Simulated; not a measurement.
BaO: deformation potentials from a series

```yaml
crystal:
  lattice:
    - [0.00000, 2.75000, 2.75000]
    - [2.75000, 0.00000, 2.75000]
    - [2.75000, 2.75000, 0.00000]
  atoms:
    - { symbol: Ba, position: [0.00000, 0.00000, 0.00000] }
    - { symbol: O, position: [0.50000, 0.50000, 0.50000] }
```

Atom numbers follow the list: Ba1, O2.

The cell is COD entry 5910030, as deposited and not checked against the literature; nothing was relaxed. It differs from other determinations.

Spin–orbit coupling is left out, though it moves levels of the heavy atoms by tenths of an eV or more.

The calculation used DFT, PBE, all-electron LAPW, scalar-relativistic.

Settings: a Γ-centred 8×8×8 k mesh, Fermi–Dirac smearing of 0.02 eV, basis error target 0.5 meV/atom, no spin polarisation.

The strain is applied along the Cartesian axes of the cell as listed (the other components stay zero). Fractional coordinates are held (clamped ions).

The valence-band top of this crystal doesn't lie at Γ but 0.51 eV above the top filled level there.

Only quantities that a quadratic follows smoothly over the whole series are listed; rougher ones are left out.

| εzz | direct gap at Γ, from the mean of the top three filled levels (eV) | singlet less doublet of the top filled triplet at Γ (eV) |
| --- | --- | --- |
| -0.0300 | 4.399 | 0.172 |
| -0.0100 | 4.273 | 0.051 |
| 0.0000 | 4.202 | 0.000 |
| 0.0100 | 4.126 | -0.045 |
| 0.0200 | 4.046 | -0.086 |
| 0.0300 | 3.963 | -0.122 |

Problem. Fit the series and give the slopes at zero strain.

Solution. Least-squares fits y = p0 + p1 x + p2 x² to the rows give direct gap at Γ, from the mean of the top three filled levels (eV): p1 = -7.28, p2 = -23; singlet less doublet of the top filled triplet at Γ (eV): p1 = -4.89, p2 = 28. Without spin–orbit coupling the singlet lies 3b(εzz − εxx) above the doublet in the usual convention, so the shear deformation potential is b = -1.63 eV.

Problem. One run, at εzz = -0.0200, is withheld. Predict its row.

Solution. The fits give 4.338, 0.109; the run gave 4.339, 0.108.

Timing: 7 timed runs behind this (inputs of 2 atoms) took 18 to 20 s of wall time each (median 18 s), on one thread of Arm Neoverse V1 or Intel Xeon Platinum 8488C (Sapphire Rapids). Launch command of the longest: `dft run input.yaml --threads 1 --pin off --max-ram 2048MiB --backend cpu --events-out ev --progress --plain --runs-dir out`. The hosts were shared, so the times are rough. The program was a development build.
